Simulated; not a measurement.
**AlRh: equation of state with PBE0**

The system is AlRh.

```
CELL_PARAMETERS angstrom
2.97732 0.00000 0.00000
0.00000 2.97732 0.00000
0.00000 0.00000 2.97732
ATOMIC_POSITIONS crystal
Rh 0.50000 0.50000 0.50000
Al 0.00000 0.00000 0.00000
```

The cell comes from a database or a generator and needn't be the stable form of this composition.

* Program: an electronic-structure code
* Task: equation of state
* Functional: PBE0
* Potentials or basis: built-in PAW
* Cutoff: 420 eV
* Density cutoff: 1680 eV
* k mesh: 6 × 6 × 6
* Occupations: fermi-dirac, width 0.05 eV
* Spin: no spin polarisation

```yaml
Equilibrium_volume: 13.11 Å³/atom
Bulk_modulus: 218 GPa
Pressure_derivative_of_the_bulk_modulus: 4.5
```

Energy against volume, from the lowest point:
```csv
volume (Å³/atom),energy (meV/atom)
12.404,27.88
12.668,10.20
12.932,1.23
13.196,0.00
13.460,5.76
13.724,17.77
13.988,35.36
```

All runs of the series together: 3 min on 2 threads of AMD EPYC 7R13 Processor (Zen 3) (shared host).

Caveat: the PAW data sets were made with another functional, which shifts forces and pressure a little.
